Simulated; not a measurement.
## ZrRu, space group Pm-3m: a test of the smearing width

Computed with an electronic-structure code, Python API.

The script, `smear.py`:
```python
"""How the energy of ZrRu depends on the smearing."""

import warnings

import dft as az
import pandas as pd


def main() -> None:
    warnings.simplefilter("ignore", az.DeckWarning)

    system = (
        az.Lattice.cubic(3.253)
        .space_group(221)
        .atom("Zr", [0.5, 0.5, 0.5])
        .atom("Ru", [0.0, 0.0, 0.0])
    )

    job = (
        system.calculation()
        .functional("PBE", dispersion="d3bjatm")
        .kpoints(8, center="gamma")
        .basis(35 * az.Ry)
    )

    rows = []
    for value in [0.3, 0.2, 0.1, 0.05]:
        summary = job.occupations("cold", width=value).run(threads=1).report
        rows.append((value, summary["free_energy_ev"] / len(summary["lattice"]["sites"]), summary["n_iterations"], summary["n_kpoints"]))

    table = pd.DataFrame(rows, columns=["width (eV)", "F/atom (eV)", "iterations", "k-points"])
    print(table.round(5).to_string(index=False))

    # differences from the last row
    for row in rows[:-1]:
        shift = 1000 * (row[1] - rows[-1][1])
        print(f"{row[0]}: {shift:+.2f} meV/atom" + ("  (within 2 meV)" if abs(shift) < 2 else ""))


if __name__ == "__main__":
    main()
```

Running `python smear.py` prints:
```text
 width (eV)  F/atom (eV)  iterations  k-points
       0.30  -5032.44072           5        35
       0.20  -5032.43911           5        35
       0.10  -5032.43761           5        35
       0.05  -5032.43720           5        35
0.3: -3.52 meV/atom
0.2: -1.91 meV/atom  (within 2 meV)
0.1: -0.41 meV/atom  (within 2 meV)
```

Going from 0.05 to 0.3 eV changes F by -3.5 meV an atom. This scheme is built to cancel the term in the square of the width, but that needs a smooth density of states and a fine mesh, and here a sizeable shift remains.

Reading the output:
- Spin is left out of this run.
- Dispersion corrections can be off by several per cent in the lattices of metals, and by several GPa in the pressure at a fixed cell.
- For a metal this k-point mesh is coarse: on a finer one energies can move by several to tens of meV an atom and pressures by half a GPa or more, differences at one mesh by less.
- The narrowest width needs the finest mesh, so the last row is no converged reference.
- The starting cell is as deposited in a crystallographic database; the results hold for this polymorph, which needn't be the stable one.

(Lines on the test bed's own set-up are left out of the output.)

Cost: 5 timed runs behind this (inputs of 2 atoms) took 0.52 to 3.1 s of wall time each (median 0.58 s), on one thread (processor not recorded). The program was a development build.
